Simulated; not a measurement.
# WN2: a line through a two-coordinate scan

How does the energy of WN2 (R-3m, No. 166; 3 atoms in the cell) vary with c/a of the conventional cell, at volume per atom = 10.882 Å³?

Program: an electronic-structure code. Level of theory: DFT PBE+D3(BJ), scalar-relativistic, plane waves, PAW. These are calculated values, not measurements.

41 further runs of the same task are left out: 41 set aside as unsound or not needed.

## (1) The starting structure

It takes space group R-3m (No. 166, trigonal). Conventional cell: a = 3.006 Å, b = 3.006 Å, c = 14.223 Å, α = 90.00°, β = 90.00°, γ = 120.00°. Around W (site symmetry -3m) lie 6 N at 2.02 Å. Around N (site symmetry 3m) lie 3 W at 2.02 Å.

Coordinates:

```xyz
3
Lattice="1.5029 0.8677 4.7410 -1.5029 0.8677 4.7410 0.0000 -1.7354 4.7410" Properties=species:S:1:pos:R:3 pbc="T T T"
W     0.0000    0.0000    0.0000
N     0.0000    0.0000    3.7004
N     0.0000    0.0000   10.5226
```

It is the result of an earlier relaxation at this level (volume 12.37 Å³/atom; gap on the mesh: 0.11 eV).

## (2) Plan of the line

The energy is mapped over volume and the cell's shape.

- volume per atom: 9 values from 10.882 to 13.850 Å³
- c/a of the conventional cell: 9 values from 3.944 to 5.676

Nothing else is relaxed (fractional coordinates fixed). Energies count from the relaxed crystal. Points are written as (first, second).

## (3) Point (10.882 Å³, 4.128)

File input.yaml:

```yaml
crystal:
  lattice:
    - [1.5072905439, 0.8702346012, 4.1480635767]
    - [-1.5072905439, 0.8702346012, 4.1480635767]
    - [0.0, -1.7404692025, 4.1480635767]
  atoms:
    - { symbol: W, position: [0.0, 0.0, 0.0] }
    - { symbol: "N", position: [0.2601709839, 0.2601709839, 0.2601709839] }
    - { symbol: "N", position: [0.7398290161, 0.7398290161, 0.7398290161] }
basis:
  ecutwfc: 520.0
kpoints:
  mp_grid: { grid: [15, 15, 15] }
hamiltonian:
  xc: pbe
  dispersion: d3bj
scf:
  occupations: { method: gaussian, width: 0.03 }
output:
  forces: true
  stress: true
  eigenvalues: true
```

Started as:

```
$ dft run input.yaml --threads 1 --pin off --max-ram 2048MiB --backend cpu --events-out ev --progress --plain --runs-dir out
```

The program printed, cut to the lines that bear on the results:

```text
Warning: RAYON_NUM_THREADS=1 ignored (pool sized by the plan → 1); use --threads N
[...]
Pseudopotentials: kind: paw
Pseudopotential: W, paw, valence charge 14, recommended cutoff 420 eV (normal), W.paw
Pseudopotential: N, paw, valence charge 5, recommended cutoff 420 eV (normal), N.paw
Functional definition: PBE
[...]
Crystal: 3 atoms, lattice volume = 32.646 Å³
Basis set: ecut = 520 eV, 897 PW (Γ), FFT grids on a1−a3, a2−a3, a3, exchange–correlation on 48×48×72 points (8 copies of the dense FFT grid, shifted against one another)
Bands: 16, of which v1, the nominal top of the filled ones, is band 12 counted from 1 (11 counted from 0)
Symmetry: 12 space group operations
Space group: R-3m (ITA 166), of the structure as read, at distance tolerance 3.2e-5 Å
k-points: 344 of 3375
[...]
SCF iter   1: F=—  HF=-11152.738078 eV  |F-HF|=—  |Δ(HF+E_count)|=         —  Δρ=1.56e-2  dr2=6.47e-2  ethr=1.77e-3  ⟨swp⟩=6.0  Hψ=31123  notcnv=0
[...]
SCF iter   6: F=-11152.725635 eV  HF=-11152.725635 eV  |F-HF|=1.25e-8  |Δ(HF+E_count)|=   3.01e-6  Δρ=2.00e-5  dr2=8.62e-8  ethr=4.17e-10  ⟨swp⟩=5.5  Hψ=31418  notcnv=0
[...]
SCF converged after 6 iterations
Free energy (F): -11152.725635 eV
[...]
E sigma→0 (E₀):  -11152.725536 eV
Entropy (-TS):   -0.000198 eV (-0.066 meV/atom)
Fermi energy:    13.995253 eV
[...]
--- Forces (eV/Å), atoms counted from 1 ---
  atom   1  W     -0.00000000     0.00000000     0.00000000
  atom   2  N     -0.00000000     0.00000000    -2.79403361
  atom   3  N      0.00000000    -0.00000000     2.79403361
[...]
--- Stress (GPa, compression-positive) ---
       25.806169       0.000000      -0.000000
        0.000000      25.806169      -0.000000
       -0.000000      -0.000000      32.352843
  P = ⅓ Tr σ = 27.9884 GPa (279.884 kbar)
--- Band table (eV; the first three rows and the last of 344) ---
  k-point 0: bands = ["-61.2643", "-25.5043", "-25.3399", "-25.3399", "-3.4109", "1.5491", "6.8143", "6.8442", "6.8442", "13.5744", "13.5744", "13.7934", "13.9668", "13.9668", "18.4089", "22.6254"]
[...]
```

Wall time 3.9 s (1 thread of AMD EPYC 9R45 (Zen 5), shared host); peak memory 0.51 GiB.

Energy on the map's scale: 145 meV/atom.

## (4) The run at (10.882 Å³, 4.320)

input.yaml, as its differences from that of step 3:

```diff
@@ -2,5 +2,5 @@
   lattice:
-    - [1.5072905439, 0.8702346012, 4.1480635767]
-    - [-1.5072905439, 0.8702346012, 4.1480635767]
-    - [0.0, -1.7404692025, 4.1480635767]
+    - [1.4845981667, 0.8571331512, 4.2758406665]
+    - [-1.4845981667, 0.8571331512, 4.2758406665]
+    - [0.0, -1.7142663024, 4.2758406665]
   atoms:
@@ -22 +22,5 @@
   eigenvalues: true
+  write_density: true
+  write_potential: true
+  elf: true
+  volumetric_format: npy
```

Started as:

```
$ dft run input.yaml --threads 1 --pin off --max-ram 2048MiB --backend cpu --events-out ev --progress --plain --runs-dir out
```

The program printed, cut to the lines that bear on the results:

```text
[...]
SCF converged after 7 iterations
Free energy (F): -11152.740950 eV
[...]
E sigma→0 (E₀):  -11152.740930 eV
Entropy (-TS):   -0.000039 eV (-0.013 meV/atom)
Fermi energy:    13.910579 eV
[...]
--- Forces (eV/Å), atoms counted from 1 ---
  atom   1  W     -0.00000000     0.00000000     0.00000000
  atom   2  N      0.00000000    -0.00000000    -2.88543329
  atom   3  N      0.00000000     0.00000000     2.88543329
[...]
--- Stress (GPa, compression-positive) ---
       34.305270       0.000000       0.000000
        0.000000      34.305270      -0.000000
        0.000000      -0.000000      32.460411
  P = ⅓ Tr σ = 33.6903 GPa (336.903 kbar)
--- Band table (eV; the first three rows and the last of 344) ---
  k-point 0: bands = ["-61.2949", "-25.5628", "-25.3559", "-25.3559", "-3.5397", "1.3078", "6.6472", "6.8148", "6.8148", "13.4813", "13.4813", "13.5741", "13.9329", "13.9329", "18.2338", "22.5184"]
[...]
```

Run time: 6.5 s. Hardware: 1 thread of AMD EPYC 9R45 (Zen 5), shared host; peak memory 0.5 GiB.

The maps below are laid out on this run's own conventional cell (a, b, c = 2.969, 2.969, 12.828 Å).

Density in a lattice plane of the grid's cell (edges 2.97 and 12.83 Å, at 0.000 of the third edge), which holds W and N.

Ten even steps from ' ' (0.02 e/Å³) to '@' (4.61 e/Å³):
```
##--......--
            
            
..          
##==      ==
==::......::
    ..::..  
    ......  
            
            
            
    ......  
    ..::..  
==::......::
##==      ==
..          
            
            
##--......--
##@@..  ..@@
```
Columns run along the first of these edges and rows up along the second, over one cell in 6 and 20 even steps from the bottom left corner. Atoms in the plane (fractional): W at (0.00, 0.00), N at (0.00, 0.26), N at (0.00, 0.74).

ELF in the same plane.

Values, 12 rows by 6 columns:
```
0.16 0.18 0.58 0.75 0.59 0.18
0.22 0.10 0.03 0.04 0.03 0.10
0.15 0.77 0.59 0.13 0.59 0.77
0.61 0.35 0.18 0.34 0.18 0.35
0.04 0.18 0.59 0.73 0.59 0.18
0.00 0.01 0.03 0.04 0.03 0.01
0.04 0.18 0.59 0.73 0.59 0.18
0.61 0.35 0.18 0.34 0.18 0.35
0.15 0.77 0.59 0.13 0.59 0.77
0.22 0.10 0.03 0.04 0.03 0.10
0.16 0.18 0.59 0.75 0.58 0.18
0.00 0.66 0.21 0.23 0.21 0.66
```
Columns run along the first of these edges and rows up along the second, over one cell in 6 and 12 even steps from the bottom left corner. Atoms in the plane (fractional): W at (0.00, 0.00), N at (0.00, 0.26), N at (0.00, 0.74).

Both are smooth fields of the valence electrons: close to the nuclei they are not physical.

Outside the cores ELF peaks at 0.85 beside N, off the lines to its neighbours, 0.7 Å from N.

On the map this point reads 140 meV/atom.

## (5) Point (10.882 Å³, 4.521)

input.yaml, as its differences from that of step 4:

```diff
@@ -2,5 +2,5 @@
   lattice:
-    - [1.4845981667, 0.8571331512, 4.2758406665]
-    - [-1.4845981667, 0.8571331512, 4.2758406665]
-    - [0.0, -1.7142663024, 4.2758406665]
+    - [1.4622526909, 0.8442319847, 4.407522061]
+    - [-1.4622526909, 0.8442319847, 4.407522061]
+    - [0.0, -1.6884639695, 4.407522061]
   atoms:
@@ -22,5 +22 @@
   eigenvalues: true
-  write_density: true
-  write_potential: true
-  elf: true
-  volumetric_format: npy
```

Started as:

```
$ dft run input.yaml --threads 1 --pin off --max-ram 2048MiB --backend cpu --events-out ev --progress --plain --runs-dir out
```

The program printed, cut to the lines that bear on the results:

```text
[...]
SCF converged after 7 iterations
Free energy (F): -11152.700040 eV
[...]
E sigma→0 (E₀):  -11152.700040 eV
Entropy (-TS):   -0.000000 eV (-0.000 meV/atom)
Fermi energy:    13.832275 eV
[...]
--- Forces (eV/Å), atoms counted from 1 ---
  atom   1  W      0.00000000     0.00000000    -0.00000000
  atom   2  N      0.00000000     0.00000000    -2.91882697
  atom   3  N      0.00000000    -0.00000000     2.91882697
[...]
--- Stress (GPa, compression-positive) ---
       43.442462       0.000000       0.000000
        0.000000      43.442462       0.000000
        0.000000       0.000000      31.851645
  P = ⅓ Tr σ = 39.5789 GPa (395.789 kbar)
--- Band table (eV; the first three rows and the last of 344) ---
  k-point 0: bands = ["-61.3143", "-25.6143", "-25.3549", "-25.3549", "-3.6670", "1.0642", "6.4717", "6.8110", "6.8110", "13.3357", "13.3997", "13.3997", "13.9073", "13.9073", "18.0026", "22.4389"]
[...]
```

Wall time 4 s (1 thread of AMD EPYC 9R45 (Zen 5), shared host); peak memory 0.5 GiB.

On the map this point reads 154 meV/atom.

## (6) Grid point (10.882 Å³, 4.732)

input.yaml, as its differences from that of step 5:

```diff
@@ -2,5 +2,5 @@
   lattice:
-    - [1.4622526909, 0.8442319847, 4.407522061]
-    - [-1.4622526909, 0.8442319847, 4.407522061]
-    - [0.0, -1.6884639695, 4.407522061]
+    - [1.4402480067, 0.8315275744, 4.5432306711]
+    - [-1.4402480067, 0.8315275744, 4.5432306711]
+    - [0.0, -1.6630551488, 4.5432306711]
   atoms:
```

Started as:

```
$ dft run input.yaml --threads 1 --pin off --max-ram 2048MiB --backend cpu --events-out ev --progress --plain --runs-dir out
```

The program printed, cut to the lines that bear on the results:

```text
Warning: RAYON_NUM_THREADS=1 ignored (pool sized by the plan → 1); use --threads N
[...]
[... 4 set-up lines as earlier in the session ...]
[...]
Crystal: 3 atoms, lattice volume = 32.646 Å³
Basis set: ecut = 520 eV, 881 PW (Γ), FFT grids on a1−a3, a2−a3, a3, exchange–correlation on 48×48×72 points (8 copies of the dense FFT grid, shifted against one another)
Bands: 16, of which v1, the nominal top of the filled ones, is band 12 counted from 1 (11 counted from 0)
[... 2 set-up lines as earlier in the session ...]
k-points: 344 of 3375
[...]
SCF iter   1: F=—  HF=-11152.604909 eV  |F-HF|=—  |Δ(HF+E_count)|=         —  Δρ=1.24e-2  dr2=4.24e-2  ethr=1.77e-3  ⟨swp⟩=6.1  Hψ=31771  notcnv=0
[...]
SCF iter   7: F=-11152.595537 eV  HF=-11152.595537 eV  |F-HF|=3.02e-9  |Δ(HF+E_count)|=   2.86e-7  Δρ=5.51e-6  dr2=3.44e-9  ethr=4.17e-10  ⟨swp⟩=5.4  Hψ=31394  notcnv=0
[...]
SCF converged after 7 iterations
Free energy (F): -11152.595537 eV
[...]
E sigma→0 (E₀):  -11152.595537 eV
Fermi energy:    13.754160 eV
[...]
--- Forces (eV/Å), atoms counted from 1 ---
  atom   1  W      0.00000000     0.00000000     0.00000000
  atom   2  N     -0.00000000     0.00000000    -2.88986741
  atom   3  N      0.00000000     0.00000000     2.88986741
[...]
--- Stress (GPa, compression-positive) ---
       53.080350       0.000000      -0.000000
        0.000000      53.080350      -0.000000
       -0.000000      -0.000000      30.687857
  P = ⅓ Tr σ = 45.6162 GPa (456.162 kbar)
--- Band table (eV; the first three rows and the last of 344) ---
  k-point 0: bands = ["-61.3268", "-25.6628", "-25.3394", "-25.3394", "-3.7900", "0.8227", "6.2889", "6.8361", "6.8361", "13.0849", "13.3348", "13.3348", "13.8899", "13.8899", "17.7044", "22.4025"]
[...]
```

Run time: 4.7 s. Hardware: 1 thread of AMD EPYC 9R45 (Zen 5), shared host; peak memory 0.5 GiB.

Energy on the map's scale: 189 meV/atom.

## (7) The run at (10.882 Å³, 4.952)

input.yaml, as its differences from that of step 6:

```diff
@@ -2,5 +2,5 @@
   lattice:
-    - [1.4402480067, 0.8315275744, 4.5432306711]
-    - [-1.4402480067, 0.8315275744, 4.5432306711]
-    - [0.0, -1.6630551488, 4.5432306711]
+    - [1.4185674554, 0.8190103022, 4.6831640262]
+    - [-1.4185674554, 0.8190103022, 4.6831640262]
+    - [0.0, -1.6380206045, 4.6831640262]
   atoms:
```

Started as:

```
$ dft run input.yaml --threads 1 --pin off --max-ram 2048MiB --backend cpu --events-out ev --progress --plain --runs-dir out
```

The program printed, cut to the lines that bear on the results:

```text
Warning: RAYON_NUM_THREADS=1 ignored (pool sized by the plan → 1); use --threads N
[...]
[... 4 set-up lines as earlier in the session ...]
[...]
Crystal: 3 atoms, lattice volume = 32.646 Å³
Basis set: ecut = 520 eV, 869 PW (Γ), FFT grids on a1−a3, a2−a3, a3, exchange–correlation on 48×48×80 points (8 copies of the dense FFT grid, shifted against one another)
Bands: 16, of which v1, the nominal top of the filled ones, is band 12 counted from 1 (11 counted from 0)
[... 2 set-up lines as earlier in the session ...]
k-points: 344 of 3375
[...]
SCF iter   1: F=—  HF=-11152.431363 eV  |F-HF|=—  |Δ(HF+E_count)|=         —  Δρ=1.17e-2  dr2=4.39e-2  ethr=1.77e-3  ⟨swp⟩=6.1  Hψ=31947  notcnv=0
[...]
SCF iter   7: F=-11152.421400 eV  HF=-11152.421400 eV  |F-HF|=3.94e-9  |Δ(HF+E_count)|=   3.52e-7  Δρ=5.69e-6  dr2=3.86e-9  ethr=4.17e-10  ⟨swp⟩=5.9  Hψ=32554  notcnv=0
[...]
SCF converged after 7 iterations
Free energy (F): -11152.421400 eV
[...]
E sigma→0 (E₀):  -11152.421400 eV
Fermi energy:    13.677671 eV
[...]
--- Forces (eV/Å), atoms counted from 1 ---
  atom   1  W      0.00000000     0.00000000     0.00000000
  atom   2  N      0.00000000     0.00000000    -2.79802930
  atom   3  N      0.00000000    -0.00000000     2.79802930
[...]
--- Stress (GPa, compression-positive) ---
       63.134028       0.000000       0.000000
        0.000000      63.134028       0.000000
       -0.000000       0.000000      29.043066
  P = ⅓ Tr σ = 51.7704 GPa (517.704 kbar)
--- Band table (eV; the first three rows and the last of 344) ---
  k-point 0: bands = ["-61.3333", "-25.7089", "-25.3090", "-25.3090", "-3.9068", "0.5857", "6.0996", "6.8931", "6.8931", "12.8267", "13.2907", "13.2907", "13.8826", "13.8826", "17.3376", "22.4165"]
[...]
```

Wall time 4.1 s (1 thread of AMD EPYC 9R45 (Zen 5), shared host); peak memory 0.51 GiB.

Energy on the map's scale: 247 meV/atom.

## (8) The run at (10.882 Å³, 5.424)

input.yaml, as its differences from that of step 7:

```diff
@@ -2,5 +2,5 @@
   lattice:
-    - [1.4185674554, 0.8190103022, 4.6831640262]
-    - [-1.4185674554, 0.8190103022, 4.6831640262]
-    - [0.0, -1.6380206045, 4.6831640262]
+    - [1.3761897461, 0.7945435203, 4.9760268838]
+    - [-1.3761897461, 0.7945435203, 4.9760268838]
+    - [0.0, -1.5890870407, 4.9760268838]
   atoms:
```

Started as:

```
$ dft run input.yaml --threads 1 --pin off --max-ram 2048MiB --backend cpu --events-out ev --progress --plain --runs-dir out
```

The program printed, cut to the lines that bear on the results:

```text
[...]
SCF converged after 7 iterations
Free energy (F): -11151.844181 eV
[...]
E sigma→0 (E₀):  -11151.844181 eV
Fermi energy:    13.560116 eV
[...]
--- Forces (eV/Å), atoms counted from 1 ---
  atom   1  W      0.00000000     0.00000000     0.00000000
  atom   2  N     -0.00000000     0.00000000    -2.43441332
  atom   3  N      0.00000000    -0.00000000     2.43441332
[...]
--- Stress (GPa, compression-positive) ---
       84.184509       0.000000      -0.000000
        0.000000      84.184509       0.000000
       -0.000000       0.000000      24.397213
  P = ⅓ Tr σ = 64.2554 GPa (642.554 kbar)
--- Band table (eV; the first three rows and the last of 344) ---
  k-point 0: bands = ["-61.3293", "-25.7919", "-25.1993", "-25.1993", "-4.1172", "0.1294", "5.7081", "7.1122", "7.1122", "12.3080", "13.2783", "13.2783", "13.9071", "13.9071", "16.4260", "22.1007"]
[...]
```

It took 4.5 s on 1 thread of AMD EPYC 9R45 (Zen 5), shared host; peak memory 0.51 GiB.

On the map this point reads 439 meV/atom.

(Continued in part 2 of 2.)
